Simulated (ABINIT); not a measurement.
# MgSe: single point with PBE

Crystal: MgSe.

```
Se Mg
1.0
     0.00000    2.72550    2.72550
     2.72550    0.00000    2.72550
     2.72550    2.72550    0.00000
Se Mg
1 1
Direct
  0.50000 0.50000 0.50000
  0.00000 0.00000 0.00000
```

| Quantity | Value |
| --- | --- |
| Program | ABINIT 10.8.3 (patched build) |
| Task | single point |
| Functional | PBE |
| Potentials or basis | PseudoDojo NC SR PBE v0.4.1 standard |
| Cutoff | 1088 eV |
| k mesh | 6 × 6 × 6 |
| Occupations | fermi-dirac, width 0.05 eV |
| Spin | no spin polarisation |

```yaml
Pressure: 1.9 GPa
Band_gap_on_the_k_mesh: 1.81 eV, indirect (least direct gap 2.60 eV)
Valence_electrons_inside_the_program's_atomic_spheres: Se 13.34; Mg 8.25
```

Levels at points of the mesh, in eV from the valence-band top:
```tsv
k point	band 10	band 11	band 12	band 13	band 14	band 15	band 16	band 17
(0.00, 0.00, 0.00)	-12.95	0.00	0.00	0.00	2.60	7.45	7.45	7.45
(0.50, 0.00, 0.00)	-11.82	-4.95	-0.58	-0.58	3.83	6.11	6.11	8.66
(0.50, 0.50, 0.00)	-11.50	-4.26	-1.78	-1.78	1.81	3.98	11.74	12.20
```

Run time: 46 s on 1 thread of Arm Neoverse N1 (shared host), peak memory 0.09 GiB.

A k mesh can miss the band edges. A hybrid or GW would open this gap; PBE tends to underestimate it.
